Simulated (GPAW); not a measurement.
Crystal: KBr.

```
Br K
1.0
     0.00000    3.30000    3.30000
     3.30000    0.00000    3.30000
     3.30000    3.30000    0.00000
Br K
1 1
Direct
  0.50000 0.50000 0.50000
  0.00000 0.00000 0.00000
```

```yaml
Program: GPAW 26.7.0
Task: relaxation of cell and atoms
Functional: OLYP
Dispersion: D3
Potentials_or_basis: PAW data sets generated in the run's folder for this functional
Cutoff: 600 eV
Basis: pw
k_mesh: 7 × 7 × 7
Occupations: fermi-dirac, width 0.05 eV
Spin: no spin polarisation
```

At the start: pressure 1.8 GPa; volume 35.94 Å³/atom.

Where does the relaxation end?

Over 4 steps the energy falls by 19.2 meV/atom and the volume is 39.67 Å³/atom (+10.4 %); space group Fm-3m (No. 225, to 0.05 Å).

Step by step:
```
step  energy change (eV)  largest force (eV/Å)  pressure (GPa)  volume (Å³)
   1              0.0000                0.0000            1.76        71.87
   2             -0.0064                0.0000            1.58        72.48
   3             -0.0382                0.0000            0.11        78.82
   4             -0.0384                0.0000            0.01        79.35
```

Final structure:
```
Br K
1.0
     0.00000    3.41059    3.41059
     3.41059    0.00000    3.41059
     3.41059    3.41059    0.00000
Br K
1 1
Direct
  0.50000 0.50000 0.50000
  0.00000 0.00000 0.00000
```

Caveat: the real-space grid changes only in steps as the cell moves; the volume moved by +10 % from the deposited cell, more than functionals usually miss.

Run time: the OLYP+D3 cell relaxation behind this (2 atoms in its input) needed 49 s of wall time on one thread of Arm Neoverse V2. The host was shared with other jobs, which can slow a run.
